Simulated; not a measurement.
HgPd, DFT, PBE, PAW with the program's default frozen-core files, scalar-relativistic, run on 1 thread of Intel(R) Xeon(R) Platinum 8259CL CPU @ 2.50GHz (Skylake/Cascade Lake) on a shared host.

The cell comes from COD entry 1537801, which wasn't checked; take it as a given geometry. The listed cell was then made from it by scaling, straining or moving an atom.

Command: `dft run input.yaml --threads 1 --pin off --max-ram 2048MiB --backend cpu --events-out ev --progress --plain --runs-dir out`

```yaml
crystal:
  lattice:
    - [3.060252083, 0.0, 0.0]
    - [0.0, 3.060252083, 0.0]
    - [0.0, 0.0, 3.692]
  atoms:
    - { symbol: Hg, position: [0.0, 0.0, 0.0] }
    - { symbol: Pd, position: [0.5, 0.5, 0.5] }
kpoints:
  mp_grid: { grid: [11, 11, 9] }
scf:
  occupations: { method: fermi_dirac, width: 0.05 }
hamiltonian:
  xc: pbe
  pseudopotentials: { kind: paw }
output:
  forces: true
  stress: true
  eigenvalues: true
  efg: { contact_densities: true }
```

Q: How large is the problem that the program sets up?

A: 105 irreducible k-points, 661 plane waves at Γ, 23 bands.

Q: About how long does it take, and how much memory does it use?

A: 6.2 s of wall time for 6 SCF iterations, with a peak of 0.48 GiB. Times on shared machines scatter by tens of per cent.

Q: And the same cell and mesh by LAPW (all electrons), asked for forces, stress, eigenvalues, on the same hardware?

A: 59 s, peak memory 0.65 GiB.

Q: And the same cell and mesh by crystal-made all-electron datasets, asked for forces, stress, eigenvalues, efg, on the same hardware?

A: 17 s, peak memory 0.65 GiB.
